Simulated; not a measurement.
# Trial structures of Rb₃AlF₆

Rb₃AlF₆ was placed in 7 structures, taken from a database of computed structures, borrowed from other compounds or built from prototypes, and relaxed with PBEsol and then r2SCAN+rVV10, symmetry kept. Energies are static, from a final single point; gaps are the least over its mesh and special points. Computed values for non-magnetic cells; some structures come from databases, others from prototypes and may be hypothetical.

| start | ends in | volume (Å³/atom) | energy, r2SCAN+rVV10 (meV/atom) | gap, r2SCAN+rVV10 (eV) | shaken (PBEsol) |
| --- | --- | --- | --- | --- | --- |
| Na3GdBr6 type (No. 146) | R-3 | 16.96 | 0 | 7.30 | not tested |
| Na3AlF6 type (No. 148) | R-3 | 16.96 | 0 | 7.30 | not tested |
| Na3YCl6 type (No. 148) | R-3 | 16.96 | 0 | 7.30 | not tested |
| K3RuF6 type (No. 2) | R-3m | 29.03 | 135 | 5.94 | not tested |
| database cell Fm-3m (10 atoms) | Fm-3m | 17.05 | 6 | 7.25 | not tested |
| Cs3YF6 type (No. 139) | I4/mmm | 17.56 | 74 | 6.41 | not tested |
| Li3ErBr6 type (No. 5) | P-31m | 24.71 | 78 | 5.99 | not tested |

Energies count from the lowest cell; the last column tells what a randomly displaced small cell does when relaxed without symmetry, which tests only the distortions that fit it.

The two lowest cells, from Na3AlF6 type (No. 148) and database cell Fm-3m (10 atoms), differ by 6 meV an atom, too little for a functional to decide. Other structures, not tried here, could lie lower.

The start from Na3GdBr6 type (No. 146), Na3YCl6 type (No. 148) relaxes into the same structure as Na3AlF6 type (No. 148).

The cells in order of energy (the first three):
- Na3AlF6 type (No. 148): R-3, 16.96 Å³ an atom. Rb is surrounded by 6 F at 2.64 Å; Rb is surrounded by 9 F at 2.83–3.22 Å; Al is surrounded by 6 F at 1.81 Å; F is surrounded by 1 Al at 1.81 Å and 4 Rb at 2.64–3.22 Å.
- database cell Fm-3m (10 atoms): Fm-3m, 17.05 Å³ an atom. Around Rb lie 12 F at 3.14 Å; around Rb lie 6 F at 2.59 Å; around Al lie 6 F at 1.81 Å; around F lie 1 Al at 1.81 Å and 5 Rb at 2.59–3.14 Å.
- Cs3YF6 type (No. 139): I4/mmm, 17.56 Å³ an atom. Rb has 8 F at 2.67–3.09 Å; Rb has 2 F at 2.78 Å; Al has 6 F at 1.77–1.91 Å; F has 1 Al at 1.77 Å and 2 Rb at 2.67 Å; F has 1 Al at 1.91 Å and 5 Rb at 2.78–3.09 Å.

The lowest symmetric cell:
```xyz
10
Lattice="3.1536 1.8207 4.9242 -3.1536 1.8207 4.9242 0.0000 -3.6414 4.9242" Properties=species:S:1:pos:R:3 pbc="T T T"
Rb    0.0000    0.0000    0.0000
Rb    0.0000    0.0000   11.0341
Rb    0.0000    0.0000    3.7384
Al    0.0000    0.0000    7.3863
F     1.4245    0.4120    6.3411
F     1.0691   -1.0276    8.4314
F     0.3554    1.4397    8.4314
F    -0.3554   -1.4397    6.3411
F    -1.0691    1.0276    6.3411
F    -1.4245   -0.4120    8.4314
```

Spin-orbit coupling is left out.

For some runs the program warns that the potential is rough where the density is thin, which bears on the empty states there.

Wall time of the runs with 10 atoms in the input: r2SCAN+rVV10 single point (7 runs), 6.9 to 33 s each; PBEsol relaxation (7 runs), 3.4 s to 3.1 min each; r2SCAN+rVV10 relaxation (7 runs), 18 s to 2 min each. They ran on 4 threads of Arm Neoverse V1 or Arm Neoverse V2. Launch command: `dft run input.yaml --threads 4 --pin off --max-ram 4608MiB --backend cpu --events-out ev --progress --plain --runs-dir out`. The times give a sense of scale, and aren't a controlled comparison. The hosts were shared, so the times are rough. The program was a development build.
